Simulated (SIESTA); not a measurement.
Wanted: the native input for a SIESTA 5.4.2 run.

```
Task                : band structure
Functional          : AM05
Potentials or basis : PseudoDojo 0.4 standard (PBEsol files)
Basis               : DZP (energy shift 0.003 Ry; two zetas on semicore shells)
Grid cutoff         : 800 Ry
Energy shift        : 0.003 Ry
k mesh              : 7 × 7 × 4
Occupations         : fermi-dirac, width 0.05 eV
Spin                : no spin polarisation
```

BiClO:

```
Bi Cl O
1.0
     3.88551    0.00000    0.00000
     0.00000    3.88551    0.00000
     0.00000    0.00000    7.34890
Bi Cl O
2 2 2
Cartesian
  0.0000 1.9428 4.9308
  1.9428 0.0000 2.4181
  1.9428 0.0000 6.2671
  0.0000 1.9428 1.0818
  1.9428 1.9428 3.6745
  0.0000 0.0000 3.6745
```

One way to write it, as run:

BiClO.fdf

```
SystemName                      BiClO
SystemLabel                     BiClO
NumberOfSpecies                 3
NumberOfAtoms                   6
%block ChemicalSpeciesLabel
  1  83 Bi
  2  17 Cl
  3   8 O
%endblock ChemicalSpeciesLabel

LatticeConstant                 1.0 Ang
%block LatticeVectors
     3.8855100000     0.0000000000     0.0000000000
     0.0000000000     3.8855100000     0.0000000000
     0.0000000000     0.0000000000     7.3489000000
%endblock LatticeVectors
AtomicCoordinatesFormat         Fractional
%block AtomicCoordinatesAndAtomicSpecies
     0.0000000000     0.5000000000     0.6709600000  1  Bi
     0.5000000000     0.0000000000     0.3290400000  1  Bi
     0.5000000000     0.0000000000     0.8528000000  2  Cl
     0.0000000000     0.5000000000     0.1472000000  2  Cl
     0.5000000000     0.5000000000     0.5000000000  3  O
     0.0000000000     0.0000000000     0.5000000000  3  O
%endblock AtomicCoordinatesAndAtomicSpecies

%block kgrid.MonkhorstPack
    7   0   0  0.0
    0   7   0  0.0
    0   0   4  0.0
%endblock kgrid.MonkhorstPack
XC.Functional                   GGA
XC.Authors                      AM05
PAO.BasisSize                   DZP
PAO.EnergyShift                 0.003 Ry
Mesh.Cutoff                     800 Ry
OccupationFunction              FD
ElectronicTemperature           0.05 eV
MaxSCFIterations                120
SCF.MustConverge                false
SCF.Mixer.Method                Pulay
SCF.Mixer.Weight                0.25
SCF.Mixer.History               8
SCF.DM.Tolerance                5.0e-05
SCF.H.Tolerance                 1.0e-03 eV
WriteForces                     true
Charge.Mulliken                 end
BandLinesScale                  ReciprocalLatticeVectors
%block BandLines
    1    0.000000   0.000000   0.000000  \Gamma
   10    0.000000   0.500000   0.000000  X
   10    0.500000   0.500000   0.000000  M
   13    0.000000   0.000000   0.000000  \Gamma
    5    0.000000   0.000000   0.500000  Z
   10    0.000000   0.500000   0.500000  R
   10    0.500000   0.500000   0.500000  A
   13    0.000000   0.000000   0.500000  Z
    1    0.000000   0.500000   0.000000  X
    5    0.000000   0.500000   0.500000  R
    1    0.500000   0.500000   0.000000  M
    5    0.500000   0.500000   0.500000  A
%endblock BandLines
%block PAO.Basis
  Bi 4
  n=6 0 2
    5.772 0.000
  n=6 1 2
    8.082 0.000
  n=5 2 2
    3.889 0.000
  n=6 2 1
    8.082
%endblock PAO.Basis
```

Potentials or basis: PseudoDojo 0.4 standard (PBEsol files), DZP (energy shift 0.003 Ry; two zetas on semicore shells).

Run with:

```console
$ siesta BiClO.fdf > BiClO.out 2>&1
```

It gave:

- Pressure: 3.2 GPa
- Largest force: 0.652 eV/Å
- Band gap on the k mesh: 2.47 eV, indirect (least direct gap 2.84 eV)
- Band gap along the path: 2.47 eV, indirect (least direct gap 2.84 eV)

Caveat: the potentials were made for another functional, which shifts forces and pressure; spin-orbit coupling is left out, which as a rule narrows the gap of such compounds by several tenths of an eV; the basis of atomic orbitals isn't converged, which shifts pressures, moduli and gaps.

It took 2.2 min on 1 thread of Intel(R) Xeon(R) 6975P-C (Granite Rapids), on a shared host, peak memory 0.59 GiB.
